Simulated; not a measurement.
Crystal: Te2Au.

```xyz
3
Lattice="3.5974 -2.2073 0.0000 3.5974 2.2073 0.0000 -0.0034 0.0000 5.0703" Properties=species:S:1:pos:R:3 pbc="T T T"
Au    0.0000    0.0000    0.0000
Te    2.2326    0.0000    3.6084
Te    4.9587    0.0000    1.4619
```

| Item | Value |
| --- | --- |
| Program | unnamed code |
| Task | relaxation of cell and atoms |
| Functional | PBEsol |
| Potentials or basis | built-in PAW |
| Cutoff | 420 eV (not typed: the program's choice for these potentials) |
| k mesh | 7 × 7 × 5 |
| Occupations | fermi-dirac, width 0.05 eV |
| Spin | no spin polarisation |

At the start: volume 26.84 Å³/atom.

**Question.** Where does the relaxation end?

**Answer.** It ends after 8 steps and the volume is 25.37 Å³/atom (-5.5 %); space group C2/m (No. 12, to 0.05 Å).

The path:
```csv
step,energy change (eV),largest force (eV/Å),volume (Å³)
1,0.0000,0.1312,80.52
2,-0.0425,0.4001,74.35
3,-0.0884,0.1876,76.17
4,-0.0988,0.0123,76.00
5,-0.1012,0.0272,76.24
6,-0.1015,0.0597,75.99
7,-0.1019,0.0045,76.12
8,-0.1010,0.0041,76.12
```

Final structure:
```
Au Te
1.0
     3.59667   -2.07229    0.01423
     3.59667    2.07229    0.01423
     0.01670    0.00000    5.10626
Au Te
1 2
Direct
  0.00000 0.00000 0.00000
  0.32605 0.32605 0.71025
  0.67395 0.67395 0.28975
```

Caveat: the plane-wave basis is chosen anew once the cell has moved, so the energies of steps on either side of that aren't comparable; the PAW data sets come from PBE, with cores solved anew for the run's functional, which leaves a small shift of forces and pressure.

The PBEsol cell relaxation behind this (3 atoms in its input) took 35 s (wall time) on 2 threads of Arm Neoverse V2, with a peak memory of 0.45 GiB. The command was `dft run input.yaml --threads 2 --pin off --max-ram 5632MiB --backend cpu --events-out ev --progress --plain --runs-dir out`. The host was shared, so the time is rough. The program was a development build.
